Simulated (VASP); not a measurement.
LaP:

```xyz
2
Lattice="0.0000 3.0125 3.0125 3.0125 0.0000 3.0125 3.0125 3.0125 0.0000" Properties=species:S:1:pos:R:3 pbc="T T T"
La    0.0000    0.0000    0.0000
P     3.0125    3.0125    3.0125
```

```yaml
Program: VASP 6.6.1
Task: relaxation of cell and atoms
Functional: revPBE
Dispersion: D3(BJ)
Potentials_or_basis: VASP PAW PBE potentials, release 64 (La, P)
Cutoff: 600 eV
k_mesh: 8 × 8 × 8
Occupations: fermi-dirac, width 0.05 eV
Spin: no spin polarisation
```

At the start: pressure -2.4 GPa; volume 27.34 Å³/atom.

Question: Where does the relaxation end?

Answer: Over 3 steps the energy falls by 6.9 meV/atom and the volume is 26.44 Å³/atom (-3.3 %); space group Fm-3m (No. 225, to 0.05 Å).

Step by step:
```csv
step,energy change (eV),largest force (eV/Å),pressure (GPa),volume (Å³)
1,0.0000,0.0000,-2.39,54.68
2,-0.0050,0.0000,2.11,51.51
3,-0.0138,0.0000,0.01,52.88
```

Final structure:
```xyz
2
Lattice="0.0000 2.9792 2.9792 2.9792 0.0000 2.9792 2.9792 2.9792 0.0000" Properties=species:S:1:pos:R:3 pbc="T T T"
La    0.0000    0.0000    0.0000
P     2.9792    2.9792    2.9792
```

Caveat: the PAW data sets were made with another functional, which shifts forces and pressure a little; pairwise dispersion overbinds metals, which lowers pressure and volume.

Run time: the revPBE+D3(BJ) cell relaxation behind this (2 atoms in its input) took 58 s on one MPI rank of Intel Xeon 6975P-C (Granite Rapids). Command: `mpirun -np 1 vasp_std > vasp.out`. The host was shared, so the time is rough.
